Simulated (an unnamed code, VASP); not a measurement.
# Si24O47 (V_O) in two plane-wave programs, part 2 of 2

Aim: how closely do two programs agree when they are given the same cell, functional and k mesh? The cell is taken from a series of runs on this material, whose earlier steps may have relaxed, scaled, displaced or heated it; both programs get it as it stands.

VASP 6.6.1 and the unnamed code.

So far. Step 3 (VASP: single point, PBEsol, pair 1): The run ends at a pressure of 0.22 GPa, with forces up to 0.090 eV/Å.

**5. The unnamed code: single point, PBEsol, pair 2**

Level of this step: the unnamed code beside VASP: Kohn-Sham DFT, plane waves, PBEsol (unnamed code).

With cell and atoms fixed, the geometry can't cause a difference; cores, projectors, grids and the points listed under the comparison can.

The cell is taken from a series of runs on this material, whose earlier steps may have relaxed, scaled, displaced or heated it; both programs get it as it stands.

Input file input.yaml:

```yaml
crystal:
  checkpoint: "../qp1_M1.relax.run"
  host: checkpoint
basis:
  ecutwfc: 420
  xc_grid: 2
hamiltonian:
  xc: pbesol
kpoints:
  mp_grid: { grid: [2, 2, 2], shift: [0.5, 0.5, 0.5] }
scf:
  occupations: { method: fermi_dirac, width: 0.01 }
  max_iter: 80
output:
  forces: true
  eigenvalues: true
  charged_corrections: { defect_position: [0.293451, 0.427731, 0.440576] }
checkpoint:
  read: "../qp1_M1.relax.run"
  write: "../qp1_M1.point_neutral.run"
  compress: false
  write_wavefunctions: false
  write_every: 100000
```

The run is started by

```bash
dft run input.yaml --threads 8 --pin off --max-ram 22609MiB --backend cpu --events-out ev --progress --plain --runs-dir out
```

Numbers of over 12 decimals in the logs are rounded to 6 here.

Log:

```text
Warning: checkpoint.read: spin treatment differs: saved collinear, current unpolarized; the saved charge density seeds this run and the saved magnetisation is not carried: this deck is unpolarised; the saved density holds an absolute magnetisation of 1.0e0 μB; saved orbitals and DFT+U occupations are not carried; the saved PAW projector densities are carried summed over spin
checkpoint.read: the saved state was converged at a total charge of 1 e, and this run's is 0 e: a saved density that it takes is scaled to its electron count
[...]
atom  69  O      0.02300428     0.01872491     0.00272716
  atom  70  O      0.00216632    -0.06409209     0.10777795
  atom  71  O     -0.02841216    -0.01190675     0.09866002
  max |Σ_I F_I| component: 1.61e-5 eV/Å
--- Band table (eV) ---
  k-point 0: bands = [... 185 lower, 2.0570, 2.1339, 2.2228, 5.3635, 8.6878, 9.0908, 9.3418, 9.5895, ... 26 higher]
  k-point 1: bands = [... 185 lower, 2.0603, 2.1381, 2.2374, 5.3647, 8.6502, 9.1632, 9.3798, 9.6119, ... 26 higher]
  k-point 2: bands = [... 185 lower, 2.0799, 2.1194, 2.2405, 5.3562, 8.2717, 9.2586, 9.4575, 9.7168, ... 26 higher]
  k-point 3: bands = [... 185 lower, 2.0806, 2.1200, 2.2285, 5.3525, 8.3329, 9.0525, 9.5259, 9.8537, ... 26 higher]
```

Elapsed: 49 s, on 8 threads of Arm Neoverse V2, shared host; peak memory 4.2 GiB.

**6. VASP: single point, PBEsol, pair 2**

The same cell, functional, mesh and smearing now go to VASP, with its own data sets.

Input file INCAR:

```
SYSTEM = Si24O47
PREC = Accurate
ENCUT = 520
EDIFF = 1E-06
NELM = 120
ISMEAR = -1
SIGMA = 0.01
LREAL = Auto
ALGO = Normal
GGA = PS
NBANDS = 240
LORBIT = 11
LWAVE = .FALSE.
LCHARG = .FALSE.
ISIF = 2
ISYM = 0
LASPH = .TRUE.
GGA_COMPAT = .FALSE.
EFERMI = MIDGAP
KPAR = 4
```

Input file POSCAR:

```
Si24O47
1.0
    9.8959733380      0.0000000000      0.0000000000
   -4.9479866690      8.5701643059      0.0000000000
    0.0000000000      0.0000000000     10.8824784213
Si O
24 47
Direct
    0.9976144423      0.2283235030      0.1660658807
    0.2637164299      0.2630629411      0.9984654409
    0.2361223448      0.9912127566      0.3271236418
    0.9938641737      0.2425917334      0.6659574328
    0.2618893272      0.2577106389      0.4961570347
    0.2318822366      0.9978462656      0.8332407173
    0.9974607476      0.7334683943      0.1631550220
    0.2656627901      0.7654024840      0.0007250616
    0.2377148945      0.4893407663      0.3320642271
    0.9981993868      0.7332352065      0.6669535494
    0.2693821075      0.7603673046      0.5076462139
    0.2377974918      0.5023857456      0.8335421040
    0.5005432428      0.2362628437      0.1647654928
    0.7701254126      0.2716662125      0.0021324512
    0.7342702211      0.9987077060      0.3345762305
    0.4950843012      0.2388909037      0.6668447239
    0.7563795151      0.2655808380      0.4971388454
    0.7421653779      0.0052776461      0.8360381722
    0.5035565071      0.7336508122      0.1688793225
    0.7664297742      0.7663021643      0.9977695033
    0.7305185082      0.5022105159      0.3306918735
    0.5064160951      0.7404633258      0.6720025351
    0.7668472861      0.7672768449      0.5000689476
    0.7347082415      0.5014146569      0.8334665159
    0.0747445060      0.3520447019      0.2824332514
    0.1335314123      0.2043023624      0.1073064017
    0.2115197919      0.1271601693      0.3926022651
    0.4262343881      0.2914944733      0.0567522802
    0.3691879371      0.0712193186      0.2231565350
    0.0751458717      0.3707501001      0.7731045767
    0.2928903225      0.4260927518      0.9403814544
    0.1272523224      0.2230296610      0.5919634041
    0.2018499366      0.1305672187      0.8924739309
    0.4255390244      0.3090946931      0.5613231769
    0.3559687097      0.0757401183      0.7203601549
    0.0698387438      0.8670636318      0.2691978071
    0.2890554835      0.9071165689      0.4284935293
    0.1339739171      0.7057819615      0.1082865363
    0.2178107069      0.6070729763      0.4189158139
    0.4235853402      0.7878205743      0.0652184027
    0.3731864756      0.5654475738      0.2313678477
    0.0692585780      0.8624561069      0.7757202211
    0.2969791587      0.9279902701      0.9386341025
    0.1344712380      0.7062921411      0.6099903753
    0.2088039724      0.6352734738      0.8931371872
    0.4352417351      0.8058541909      0.5680794308
    0.3694403477      0.5756669407      0.7261055231
    0.5665902945      0.3681777064      0.2724970154
    0.7880624315      0.4281655953      0.4372377231
    0.6375555100      0.2112083839      0.1083939286
    0.7066855504      0.1344545111      0.3906132198
    0.9320277218      0.3020865023      0.0658577413
    0.8613446737      0.0673524162      0.2234861182
    0.5714350601      0.3650117671      0.7761895887
    0.7963881919      0.4326534723      0.9417958710
    0.6187764844      0.2034557974      0.5991756503
    0.7165691450      0.1412124417      0.8944985513
    0.9162224446      0.3005737504      0.5642317197
    0.8703672590      0.0763030985      0.7254992689
    0.5709712561      0.8603076498      0.2791528825
    0.7979888046      0.9314856296      0.4421931360
    0.6366196343      0.7073045586      0.1070398260
    0.7030866199      0.6362486912      0.3916401376
    0.9288172785      0.7919727445      0.0538486207
    0.8627229830      0.5729347087      0.2239159508
    0.5785605077      0.8688458052      0.7807337262
    0.8007838779      0.9326604934      0.9429896959
    0.6362920254      0.7095908542      0.6081178723
    0.7044653678      0.6356962923      0.8897905657
    0.9293021105      0.7932705967      0.5574898639
    0.8626923087      0.5702484487      0.7236429105
```

Input file KPOINTS:

```
Points of the shifted mesh
8
Reciprocal
 0.2500000000  0.2500000000  0.2500000000 1
 0.2500000000  0.2500000000  0.7500000000 1
 0.2500000000  0.7500000000  0.2500000000 1
 0.2500000000  0.7500000000  0.7500000000 1
 0.7500000000  0.2500000000  0.2500000000 1
 0.7500000000  0.2500000000  0.7500000000 1
 0.7500000000  0.7500000000  0.2500000000 1
 0.7500000000  0.7500000000  0.7500000000 1
```

The projector-augmented-wave data sets are Si and O (PBE family, release 64).

The run is started by

```bash
mpirun -np 8 vasp_std
```

Log:

```text
[banner, memory and clock lines left out]
running    8 mpi-ranks, on    1 nodes
[...]
[... a notice as in an earlier step ...]

 [... a notice as in an earlier step ...]

 LDA part: xc-table for (Slater+PW92), standard interpolation
 POSCAR, INCAR and KPOINTS ok, starting setup
[...]
entering main loop
       N       E                     dE             d eps       ncg     rms          rms(c)
DAV:   1     0.242063128287E+04    0.24206E+04   -0.19770E+05  3896   0.146E+03
DAV:   2    -0.443280876226E+03   -0.28639E+04   -0.27997E+04  4576   0.337E+02
DAV:   3    -0.644670868764E+03   -0.20139E+03   -0.20037E+03  4616   0.948E+01
DAV:   4    -0.647997315805E+03   -0.33264E+01   -0.33155E+01  4672   0.129E+01
[...]
DAV:  15    -0.579941976681E+03    0.77633E-05   -0.63271E-05  4624   0.200E-02    0.237E-02
DAV:  16    -0.579941969898E+03    0.67833E-05   -0.28527E-05  4608   0.139E-02    0.533E-03
DAV:  17    -0.579941969117E+03    0.78110E-06   -0.28752E-06  3400   0.865E-03
   1 F= -.57994197E+03 E0= -.57994197E+03  d E =0.000000E+00
```

From OUTCAR (step 6):

```text
 POSITION                                       TOTAL-FORCE (eV/Angst)
 -----------------------------------------------------------------------------------
      8.74262      1.95677      1.80721         0.244054      1.016995      1.278845
      1.30810      2.25449     10.86578        -0.187751      0.024586      0.318659
     -2.56785      8.49486      3.55992        -0.583464      0.804943      0.957589
      8.63491      2.07905      7.24727         1.347640     -0.032677     -0.987712
      1.31650      2.20862      5.39942        -1.891466      3.987290     -2.787593
     -2.64263      8.55171      9.06772         0.043459      0.175144     -0.257465
      6.24165      6.28594      1.77553         0.148884      0.049001      0.344970
     -1.15821      6.55963      0.00789         0.199381     -0.051952      0.236772
     -0.06883      4.19373      3.61368         2.839749     -2.738529      3.261895
      6.25012      6.28395      7.25811         0.233731      0.053217     -0.294411
     -1.09649      6.51647      5.52445         0.182920     -0.913955     -1.134129
     -0.13256      4.30553      9.07100         0.034576     -0.169676     -0.295961
      3.78434      2.02481      1.79306        -0.242088     -0.009245      0.427997
      6.27694      2.32822      0.02321         0.274684     -0.001846      0.202506
[...]
-----------------------------------------------------------------------------------
    total drift:                                0.008384     -0.009433      0.015313

  FREE ENERGIE OF THE ION-ELECTRON SYSTEM (eV)
  ---------------------------------------------------
  free  energy   TOTEN  =      -579.9419691165 eV

  energy  without entropy=     -579.9419691165  energy(sigma->0) =     -579.94196912

[... 1 part as in an earlier step ...]

[... 1 further part left out ...]
[key lines of the parts left out:]
E-fermi :   5.4241
```

The run ends at a pressure of 0.76 GPa, with forces up to 5.2 eV/Å.

**7. Side by side**

Compared:

| quantity | unnamed code | VASP | difference |
| --- | --- | --- | --- |
| gap on the k mesh (eV) | 2.907 | 2.923 | -0.016 |

Forces on 7 of the 71 atoms, those with the largest forces and the largest differences (eV/Å; atoms numbered as in POSCAR):

| atom | unnamed code x, y, z | VASP x, y, z |
| --- | --- | --- |
| Si5 | -1.842, 3.903, -2.724 | -1.891, 3.987, -2.788 |
| Si9 | 2.793, -2.683, 3.187 | 2.840, -2.739, 3.262 |
| O25 | -1.334, -0.799, -1.621 | -1.372, -0.832, -1.628 |
| O27 | 0.785, -1.923, -0.627 | 0.785, -1.946, -0.652 |
| O32 | -1.050, -0.895, 1.654 | -1.067, -0.904, 1.686 |
| O39 | -1.146, 1.646, 0.458 | -1.167, 1.679, 0.473 |
| O41 | 0.377, 1.397, -1.473 | 0.392, 1.405, -1.507 |

The forces differ by 17 meV/Å r.m.s., which is 2.6 % of the r.m.s. force of 0.684 eV/Å (both taken over all components). A gap on the mesh is an upper bound, since the band edges may lie between its points.

**8. The unnamed code: single point, PBEsol, pair 3**

With cell and atoms fixed, the geometry can't cause a difference; cores, projectors, grids and the points listed under the comparison can.

The cell is taken from a series of runs on this material, whose earlier steps may have relaxed, scaled, displaced or heated it; both programs get it as it stands.

input.yaml, the sections that differ from step 5:

```yaml
crystal:
  checkpoint: "../qp2.relax.run"
  host: checkpoint
checkpoint:
  read: "../qp2.relax.run"
  write: "../qp2.point_neutral.run"
  compress: false
  write_wavefunctions: false
  write_every: 100000
# basis, hamiltonian, kpoints, scf, output: as in step 5
```

The run is started by

```bash
dft run input.yaml --threads 8 --pin off --max-ram 22609MiB --backend cpu --events-out ev --progress --plain --runs-dir out
```

Log:

```text
[...]
Crystal: 71 atoms, lattice volume = 922.944 Å³
Basis set: ecut = 420 eV, 18049 PW (Γ), exchange–correlation on 144×144×150 points (8 copies of the dense FFT grid, shifted against one another)
Bands: 260, of which v1, the nominal top of the filled ones, is band 189 counted from 1 (188 counted from 0)
Symmetry: 1 space group operations
[...]
k-points: 4 of 8 (time reversal used)
[...]
atom  69  O     -0.07604549    -0.02541553    -0.03441225
  atom  70  O     -0.22782574    -0.28975463     0.02730628
  atom  71  O     -0.02887398    -0.11978084     0.11451638
  max |Σ_I F_I| component: 3.36e-5 eV/Å
--- Band table (eV) ---
  k-point 0: bands = [... 185 lower, 2.0750, 2.1060, 2.1703, 7.9840, 8.4205, 8.8417, 9.0431, 9.4443, ... 26 higher]
  k-point 1: bands = [... 185 lower, 2.0644, 2.1155, 2.1759, 7.9870, 8.4092, 8.8855, 9.0143, 9.3810, ... 26 higher]
  k-point 2: bands = [... 185 lower, 2.0706, 2.0952, 2.1761, 7.7346, 8.3906, 8.8946, 9.1662, 9.4504, ... 26 higher]
  k-point 3: bands = [... 185 lower, 2.0905, 2.1175, 2.1791, 7.7347, 8.3924, 8.8676, 9.2166, 9.4401, ... 26 higher]
```

Wall time 50 s (8 threads of Arm Neoverse V2, shared host); peak memory 4.2 GiB.

**9. VASP: single point, PBEsol, pair 3**

The same cell, functional, mesh and smearing now go to VASP, with its own data sets.

INCAR is that of step 6.

Input file POSCAR:

```
Si24O47
1.0
    9.8959733380      0.0000000000      0.0000000000
   -4.9479866690      8.5701643059      0.0000000000
    0.0000000000      0.0000000000     10.8824784213
Si O
24 47
Direct
    0.0105326666      0.2460798532      0.1614136535
    0.2743432451      0.2677951003      0.0010861108
    0.2436164291      0.0092421079      0.3274223176
    0.9868298482      0.2339971767      0.6727741611
    0.2444514682      0.1982395078      0.5230553540
    0.2211643612      0.9881731454      0.8454833322
    0.0030422288      0.7300598180      0.1723618576
    0.2759054084      0.7619788259      0.0028026111
    0.1957877017      0.5814314914      0.2515773329
    0.9913596474      0.7319405207      0.6673304820
    0.2588182723      0.7758555539      0.4993997095
    0.2352987409      0.4948547861      0.8333947038
    0.5140440400      0.2419942917      0.1642169484
    0.7670497227      0.2552142918      0.9952356017
    0.7482126308      0.0152976152      0.3354561084
    0.4987012438      0.2130900955      0.6833771013
    0.7592188757      0.2649368246      0.5060876822
    0.7284925024      0.9873361681      0.8335423808
    0.5200907406      0.7565132811      0.1591404520
    0.7696542684      0.7558184592      0.9977894308
    0.7367749983      0.5034565842      0.3391954643
    0.4905333780      0.7313743464      0.6604775848
    0.7613102530      0.7689130216      0.4990731229
    0.7353919286      0.4907588007      0.8339760174
    0.0685667220      0.4004640179      0.2495959772
    0.1559621966      0.2266140836      0.1169132213
    0.2067471543      0.1440080112      0.3846751688
    0.4375817139      0.2896575944      0.0527979149
    0.3817789074      0.0809440779      0.2290376703
    0.0688723295      0.3591518275      0.7814451041
    0.3063634887      0.4277763028      0.9347239246
    0.1208501126      0.2053177150      0.6056131931
    0.1994025447      0.1280116741      0.8994531919
    0.4137335814      0.2635325185      0.5738050576
    0.3629452602      0.0539016947      0.7449554888
    0.0853507545      0.8770192094      0.2636477893
    0.2868634495      0.9456019824      0.4511639511
    0.1531933800      0.6871995961      0.1352558114
    0.1963384745      0.6622931512      0.3784974084
    0.4502224583      0.8164288913      0.0482867206
    0.3628634282      0.6046409005      0.2129816888
    0.0637995871      0.8605928397      0.7772688859
    0.2593268122      0.9079519230      0.9619385954
    0.1267767215      0.7077507640      0.6048642550
    0.2062309314      0.6248568208      0.9030627541
    0.4183210965      0.7927525694      0.5531682093
    0.3519236416      0.5693861919      0.7173712529
    0.5811081073      0.3773158323      0.2682958746
    0.7758241482      0.4265015865      0.4554224701
    0.6485889775      0.2110247574      0.1109822801
    0.7109454306      0.1441470883      0.3924690657
    0.9310595866      0.2749013133      0.0422539182
    0.8924123223      0.0939715525      0.2392247138
    0.5702404116      0.3535070632      0.7805516802
    0.8021784156      0.4198126195      0.9359030709
    0.6270712866      0.1873862947      0.6135663234
    0.6932059903      0.1166270185      0.8936949937
    0.9241313751      0.3009587161      0.5658106507
    0.8583695091      0.0668372112      0.7251327466
    0.5921016318      0.8865226569      0.2651867031
    0.7946762484      0.9352936585      0.4450961431
    0.6439901917      0.7087577554      0.1093933873
    0.7137172446      0.6453751846      0.3862978064
    0.9314327077      0.7708288915      0.0550889981
    0.8840769456      0.5722064126      0.2422138779
    0.5664332678      0.8553576062      0.7723057586
    0.7968119288      0.9166640599      0.9362863900
    0.6198893642      0.6986738269      0.5980426220
    0.7027443292      0.6203723144      0.8952644668
    0.9221073860      0.7987460306      0.5634591569
    0.8595476444      0.5663218254      0.7222801043
```

KPOINTS is that of step 6.

The run is started by

```bash
mpirun -np 8 vasp_std
```

Log:

```text
[... set-up lines as in an earlier step ...]
 entering main loop
       N       E                     dE             d eps       ncg     rms          rms(c)
DAV:   1     0.243257958701E+04    0.24326E+04   -0.19776E+05  3896   0.146E+03
DAV:   2    -0.434873051388E+03   -0.28675E+04   -0.28026E+04  4592   0.338E+02
DAV:   3    -0.639378759887E+03   -0.20451E+03   -0.20330E+03  4608   0.951E+01
DAV:   4    -0.643068211136E+03   -0.36895E+01   -0.36729E+01  4664   0.132E+01
[...]
DAV:  15    -0.574799878230E+03   -0.12507E-04   -0.12441E-05  4576   0.940E-03    0.965E-03
DAV:  16    -0.574799881382E+03   -0.31516E-05   -0.66765E-06  3984   0.753E-03    0.231E-03
DAV:  17    -0.574799881494E+03   -0.11168E-06   -0.14532E-06  3152   0.375E-03
   1 F= -.57479988E+03 E0= -.57479988E+03  d E =-.760571E-09
```

From OUTCAR (step 9):

```text
 POSITION                                       TOTAL-FORCE (eV/Angst)
 -----------------------------------------------------------------------------------
     -1.11337      2.10894      1.75658         0.308939      0.266597      0.486841
      1.38985      2.29505      0.01182        -0.073523     -0.148315     -0.006693
      2.36509      0.07921      3.56317        -0.848823      0.731016      1.044198
      8.60783      2.00539      7.32145         1.515359     -0.033247     -0.895057
      1.43820      1.69895      5.69214        -0.115202     -0.198529     -0.049610
     -2.70083      8.46881      9.20095         0.182633      0.138307     -0.551416
     -3.58222      6.25673      1.87572         0.462816      0.290592      0.051447
     -1.03991      6.53028      0.03050        -0.353976     -0.144443      0.383274
     -0.93941      4.98296      2.73778        -0.050375      0.055621      0.149690
      6.18884      6.27285      7.26221         0.182796      0.559030     -0.260899
     -1.27766      6.64921      5.43471        -0.227034      0.428440     -0.444817
     -0.12002      4.24099      9.06940        -0.134481     -0.073345     -0.288251
      3.88958      2.07393      1.78709        -0.360175     -0.300800      0.475533
      6.32791      2.18723     10.83063         0.031945      0.027785      0.034438
[...]
-----------------------------------------------------------------------------------
    total drift:                               -0.010528     -0.006267     -0.010403

  FREE ENERGIE OF THE ION-ELECTRON SYSTEM (eV)
  ---------------------------------------------------
  free  energy   TOTEN  =      -574.7998814935 eV

  energy  without entropy=     -574.7998814928  energy(sigma->0) =     -574.79988149

[... 1 part as in an earlier step ...]

[... 1 further part left out ...]
[key lines of the parts left out:]
E-fermi :   6.7970
```

The run ends at a pressure of 2.49 GPa, with forces up to 2.9 eV/Å.

**10. Side by side**

Compared:

| quantity | unnamed code | VASP | difference |
| --- | --- | --- | --- |
| gap on the k mesh (eV) | 0.404 | 0.402 | +0.002 |

Forces on 7 of the 71 atoms, those with the largest forces and the largest differences (eV/Å; atoms numbered as in POSCAR):

| atom | unnamed code x, y, z | VASP x, y, z |
| --- | --- | --- |
| Si3 | -0.819, 0.727, 1.052 | -0.849, 0.731, 1.044 |
| Si4 | 1.469, -0.030, -0.876 | 1.515, -0.033, -0.895 |
| Si16 | -1.267, -0.022, -1.196 | -1.280, -0.040, -1.208 |
| O27 | 0.192, -0.713, -2.182 | 0.155, -0.701, -2.281 |
| O32 | -2.288, 0.267, 1.612 | -2.352, 0.280, 1.656 |
| O34 | 2.118, 0.828, 1.049 | 2.194, 0.878, 1.063 |
| O37 | 0.645, -0.591, -0.045 | 0.656, -0.569, -0.018 |

The forces differ by 21 meV/Å r.m.s., which is 4.9 % of the r.m.s. force of 0.434 eV/Å (both taken over all components). A gap on the mesh is an upper bound, since the band edges may lie between its points.

**11. What came out**

- r.m.s. force difference (single point, PBEsol, pair 1): 14 meV/Å
- r.m.s. force difference (single point, PBEsol, pair 2): 2.6 % of the r.m.s. force
- r.m.s. force difference (single point, PBEsol, pair 3): 4.9 % of the r.m.s. force

The r.m.s. force difference is 4.9 % of the r.m.s. force (single point, PBEsol, pair 3), beyond the 3 % picked in this series as the mark of a large difference. What causes the difference of the single point, PBEsol, pair 1 pair stays open here. What causes the difference of the single point, PBEsol, pair 3 pair stays open here. Such differences can come from data sets, numerical settings and the points named under the comparisons, not from the functional's error against experiment.

[Lines on the potential files, build, host, timing and source positions are cut from VASP's logs without a mark.]

[Logs are printed without paths, hosts, clocks, repeated set-up lines and the standing remarks that a program may print on its own settings, such as how far it seeks lower states.]

[Hosts, paths, dates, database ids (printed as entryN), source tags and the programs' standing remarks are cut or masked in the printed files.]

[VASP runs that did not converge can be left out without a line of their own.]
